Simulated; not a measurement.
**Mo2N under changes of volume**

One of the cells (11.990 Å³/atom); the others are scaled copies at fixed shape and fractional positions:

```xyz
3
Lattice="1.4408 0.8318 5.0021 -1.4408 0.8318 5.0021 0.0000 -1.6637 5.0021" Properties=species:S:1:pos:R:3 pbc="T T T"
Mo    0.0000    0.0000   11.3614
Mo    0.0000    0.0000    3.6449
N     0.0000    0.0000    0.0000
```

The cell comes from a database or a generator and needn't be the stable form of this composition.

| Property | Result |
| --- | --- |
| Program | unnamed code |
| Functional | r2SCAN |
| Potentials or basis | built-in PAW |
| Cutoff | 500 eV (not typed: the program's choice for these potentials) |
| k mesh | 11 × 11 × 11 |
| Occupations | fermi-dirac, width 0.05 eV |
| Spin | no spin polarisation |

| volume (Å³/atom) | energy over the lowest point (meV/atom) | pressure (GPa) | largest force (eV/Å) |
| --- | --- | --- | --- |
| 11.271 | ? | ? | ? |
| 11.510 | 18.05 | 13.6 | 0.234 |
| 11.750 | 3.59 | 5.9 | 0.118 |
| 11.990 | 0.00 | -1.0 | 0.014 |
| 12.230 | 6.17 | -7.1 | 0.081 |
| 12.470 | 21.11 | -12.7 | 0.167 |
| 12.709 | 43.92 | -17.7 | 0.245 |

**Question.** What does the run at 11.271 Å³/atom give?

**Answer.** Energy over the lowest point 44.62 meV/atom; pressure 22.1 GPa; largest force 0.360 eV/Å.

Worked out: A Birch-Murnaghan fit of order 3 (a polynomial in V^(-2/3)) to the other rows has its minimum at 11.95 Å³/atom with B0 = V·E''(V) = 330 GPa and B' = 4.2 at fixed shape and positions, which overstates the stiffness. It gives 44.40 meV/atom at 11.271 Å³/atom, against the run's 44.62, and -dE/dV = 22.0 GPa, against 22.1.

Energies are extrapolated to zero smearing.

Caveats: the PAW data sets come from PBE, with cores solved anew for the run's functional, which leaves a small shift of forces and pressure.

Timing: 7 timed runs behind this (r2SCAN single point; inputs of 3 atoms) took 11 to 15 s of wall time each (median 12 s), on 2 threads of Intel Xeon at 2.5 GHz (Skylake/Cascade Lake). Launch command: `dft run input.yaml --threads 2 --pin off --max-ram 5632MiB --backend cpu --events-out ev --progress --plain --runs-dir out`. The hosts were shared with other jobs. The program was a development build.
